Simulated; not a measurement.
# MnIr: the effect of fixed moment

The system is MnIr.

```xyz
2
Lattice="2.7259 0.0000 0.0000 0.0000 2.7259 0.0000 0.0000 0.0000 3.6430" Properties=species:S:1:pos:R:3 pbc="T T T"
Ir    0.0000    0.0000    0.0000
Mn    1.3629    1.3629    1.8215
```

Alike in all runs:

* Program: an electronic-structure code
* Task: single point
* Functional: PBE
* Potentials or basis: built-in PAW
* Cutoff: 420 eV (not typed: the program's choice for these potentials)
* k mesh: 8 × 8 × 6
* Occupations: fermi-dirac, width 0.05 eV

```tsv
fixed moment	spin	starting moments	energy over the lowest run (meV/atom)	pressure (GPa)
0	collinear spin, program default start	-	61.3	-17.2
1.1	collinear spin, ferromagnetic start	[0.1434782609, 0.9565217391] μB	0.9	-12.8
2.3	collinear spin, ferromagnetic start	[0.3, 2.0] μB	0.0	-3.5
3.4	collinear spin, ferromagnetic start	[0.4434782609, 2.9565217391] μB	46.4	7.2
4.6	collinear spin, ferromagnetic start	[0.6, 4.0] μB	298.6	19.4
5.8	collinear spin, ferromagnetic start	[0.7565217391, 5.0434782609] μB	?	?
6.9	collinear spin, ferromagnetic start	[0.9, 6.0] μB	1858.2	59.3
9.2	collinear spin, ferromagnetic start	[1.2, 8.0] μB	6271.5	131.2
```

**Question.** What does the run with fixed moment 5.8 give?

**Answer.** Energy over the lowest run 837.9 meV/atom; pressure 36.9 GPa.

Worked out: A parabola through the other rows of the energy over the lowest run, of slope 927 meV/atom per unit of fixed moment there, gives 1279.8 meV/atom, against the run's 837.9. A parabola through the other rows of the pressure, of slope 19.7 GPa per unit of fixed moment there, gives 41.4 GPa, against the run's 36.9.

Caveats: the total moment is fixed, so each spin has its own Fermi level; the thresholds are loose for stress; the pressure on the cell as given is tens of GPa (some runs); the starting moments weren't kept (some runs).

Time and hardware: 8 timed runs behind this (PBE single point; inputs of 2 atoms) needed 1.2 to 3.3 s of wall time each (median 2.7 s), on 2 threads of Arm Neoverse V2. Launch command: `dft run input.yaml --threads 2 --pin off --max-ram 5632MiB --backend cpu --events-out ev --progress --plain --runs-dir out`. The hosts were shared, so the times are rough. The program was a development build.
